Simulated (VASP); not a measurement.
Write the native input for VASP 6.6.1 that does the following.

```
Task                   : atomic charges
Functional             : LDA
Potentials or basis    : VASP PAW LDA potentials, release 64 (Ta_pv, C)
Cutoff                 : 520 eV
k mesh                 : 10 × 10 × 10
Occupations            : gaussian, width 0.02 eV
Spin                   : no spin polarisation
Further INCAR settings : ALGO = Fast; EDIFF = 1e-07
```

The structure of TaC lies in POSCAR:

```
TaC
1.0
    0.0000000000      2.2230000000      2.2230000000
    2.2230000000      0.0000000000      2.2230000000
    2.2230000000      2.2230000000      0.0000000000
Ta C
1 1
Direct
    0.0000000000      0.0000000000      0.0000000000
    0.5000000000      0.5000000000      0.5000000000
```

One way to write it, as run:

INCAR

```
SYSTEM = TaC
  ALGO = Fast
  EDIFF = 1E-7
  ENCUT = 520
  GGA = CA
  ISIF = 2
  ISMEAR = 0
  LASPH = .True.
  LCHARG = .False.
  LORBIT = 10
  LREAL = .False.
  LWAVE = .False.
  NELM = 60
  PREC = Accurate
  SIGMA = 0.02
```

KPOINTS

```
k-points
0
Gamma
  10 10 10
  0 0 0
```

Potentials or basis: VASP PAW LDA potentials, release 64 (Ta_pv, C).

Run with:

```bash
$ cat potpaw_LDA.64/Ta_pv/POTCAR potpaw_LDA.64/C/POTCAR > POTCAR
$ mpirun -np 1 vasp_std > vasp.out
```

Results of the run:

```yaml
Pressure: -5.9 GPa
Band_gap_on_the_k_mesh: none (metal or under the smearing width)
Valence_electrons_inside_the_program's_atomic_spheres: Ta 9.01; C 2.44
```

It took 17 s on 1 thread of AMD EPYC 7R43 64-Core Processor (Zen 3) (shared host), peak memory 0.1 GiB.
